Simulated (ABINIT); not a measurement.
Runs of ABINIT 10.8.3 (patched build) on MnAu. Symmetry: Pm-3m, No. 221, cubic system. The conventional cell has a = 3.208 Å, b = 3.208 Å, c = 3.208 Å, α = 90.00°, β = 90.00°, γ = 90.00°. Au (site symmetry m-3m) has 8 Mn at 2.78 Å as nearest neighbours. Mn (site symmetry m-3m) has 8 Au at 2.78 Å as nearest neighbours. The cell comes from a database or a generator and needn't be the stable form of this composition.

```tsv
task	level	potentials or basis	U	cell	k mesh	cutoff (eV)	smearing	cell freedom (optcell)	optimiser (ionmov)	cutoff smearing ecutsm (Ha)	force stop (Ha/bohr)	stop of the response cycle (tolvrs)	mesh quality	gap on the mesh (eV)	pressure (GPa)	moment (μB)
relaxation of cell and atoms	PBEsol	PseudoDojo NC SR PBEsol v0.4.1 standard	-	relaxed	6 × 6 × 6	1306	fermi-dirac 0.05 eV	2	2	0.5	2e-05	-	not flagged	none	0.0	3.91
phonons	PBEsol	PseudoDojo NC SR PBEsol v0.4.1 standard	-	cell relaxed at zero pressure by an earlier run	10 × 10 × 10	1306	fermi-dirac 0.136 eV	-	-	0.5	-	1e-08	not flagged	none	(a)	4.04
single point	PBEsol	PseudoDojo NC SR PBEsol v0.4.1 standard	-	cell relaxed	6 × 6 × 6	1306	fermi-dirac 0.05 eV	-	-	-	-	-	not flagged	none	0.0	3.91
Hubbard U by linear response	LDA+U	JTH PAW LDA v2.0	Mn d U = 2 eV	as given	4 × 4 × 4	599	fermi-dirac 0.2 eV	-	-	-	-	-	coarse	none	-	4.46
```

Alike in all rows: spin collinear, ferromagnetic start.

Question: Fill in the values left out.

Answer: (a) 0.9.

Caveats: some runs use coarse meshes; this build's spin-polarised response under this functional may be imprecise (some runs); the shifted atom has its images in every cell, so this scalar value isn't converged in cell size and belongs to these projectors alone (some runs); the U is typed as a test and isn't derived for this compound (some runs).

A k mesh can miss the band edges, and the runs leave out spin-orbit coupling on Au.

A gap of «none» marks a metal or a gap under the smearing width.

The runs don't all hold the same shells in valence.

Time and hardware: 4 timed runs behind this took 39 s to 11 min of wall time each, on 1 to 4 threads or MPI ranks of Arm Neoverse V1. For example: PBEsol single point (2 atoms), 39 s on 4 MPI ranks; PBEsol cell relaxation (2 atoms), 4 min on 4 MPI ranks; PBEsol phonon run, 11 min on 4 MPI ranks. The times give a sense of scale, and aren't a controlled comparison. The hosts were shared with other jobs, which can slow a run.
